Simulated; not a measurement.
Input deck for the program, then the block of the output on the nuclei.

The start is a COD entry.

```yaml
crystal:
  lattice:
    - [2.9909364999, 1.7268179934, 6.8260418133]
    - [-2.9909364999, 1.7268179934, 6.8260418133]
    - [0.0, -3.4536359867, 6.8260418133]
  atoms:
    - { symbol: V, position: [0.412, 0.412, 0.412] }
    - { symbol: V, position: [0.588, 0.588, 0.588] }
    - { symbol: Pb, position: [0.0, 0.0, 0.0] }
    - { symbol: Pb, position: [0.208, 0.208, 0.208] }
    - { symbol: Pb, position: [0.792, 0.792, 0.792] }
    - { symbol: O, position: [0.335, 0.335, 0.335] }
    - { symbol: O, position: [0.665, 0.665, 0.665] }
    - { symbol: O, position: [0.282, 0.282, 0.75] }
    - { symbol: O, position: [0.75, 0.282, 0.282] }
    - { symbol: O, position: [0.282, 0.75, 0.282] }
    - { symbol: O, position: [0.718, 0.718, 0.25] }
    - { symbol: O, position: [0.718, 0.25, 0.718] }
    - { symbol: O, position: [0.25, 0.718, 0.718] }
kpoints:
  mp_grid: { grid: [5, 5, 5] }
scf:
  occupations: { method: fermi_dirac, width: 0.02 }
hamiltonian:
  xc: pbe
  pseudopotentials: { kind: paw }
output:
  forces: true
  stress: true
  populations: true
  efg:
    quadrupole_moments_barn: { V: -0.052, O: -0.02558 }
    contact_densities: true
  write_density: true
  write_potential: true
  elf: true
  volumetric_format: npy
relax:
  f_tol: 0.02
  max_steps: 60
```

```sh
dft run input.yaml --threads 1 --pin off --max-ram 2560MiB --backend cpu --events-out ev --progress --plain --runs-dir out
```

The run relaxes the ions first, and the block belongs to the relaxed positions.

Of the output, the block on the nuclei alone is shown; the set-up, the SCF iterations, energies, forces and stress are cut. One atom of each set with nearly equal values is shown.

```
--- PAW observables at the nuclei: V_zz in 10²¹ V/m², potentials from the cell's mean, atoms counted from 1 ---
  atom   1  V  V_zz =    +0.613293   η = 0.0000   by run symmetry: allowed   C_q = -0.7711 MHz
            electrostatic potential = -2689.567796 V   contact ρ = 66020.313954 e/Å³
  atom   3  Pb V_zz =   -21.131307   η = 0.0000   by run symmetry: allowed
            electrostatic potential = -17476.431832 V   contact ρ = 16532842.516273 e/Å³
  atom   4  Pb V_zz =   -32.042736   η = 0.0000   by run symmetry: allowed
            electrostatic potential = -17476.050402 V   contact ρ = 16532817.505877 e/Å³
  atom   6  O  V_zz =    +3.722449   η = 0.0000   by run symmetry: allowed   C_q = -2.3024 MHz
            electrostatic potential = -624.089353 V   contact ρ = 2159.181327 e/Å³
  atom   8  O  V_zz =    -0.934777   η = 0.3063   by run symmetry: allowed   C_q = +0.5782 MHz
            electrostatic potential = -624.031126 V   contact ρ = 2159.799113 e/Å³
```

The relaxation (9 steps) took 2.2 min of wall time (2.2 min of CPU time) and 0.67 GiB at its peak, on 1 thread of Arm Neoverse V2 (aarch64; 8 cores open to the job, memory cap 2.5 GiB, no GPU), a shared host with a load of 0.2 a core.

Spin–orbit coupling is left out, which by the program's warning shifts gradients at and beside heavy atoms such as Pb by some per cent, and by up to a factor of two. The database positions were far from equilibrium, so the relaxed structure may not be the compound's real one.
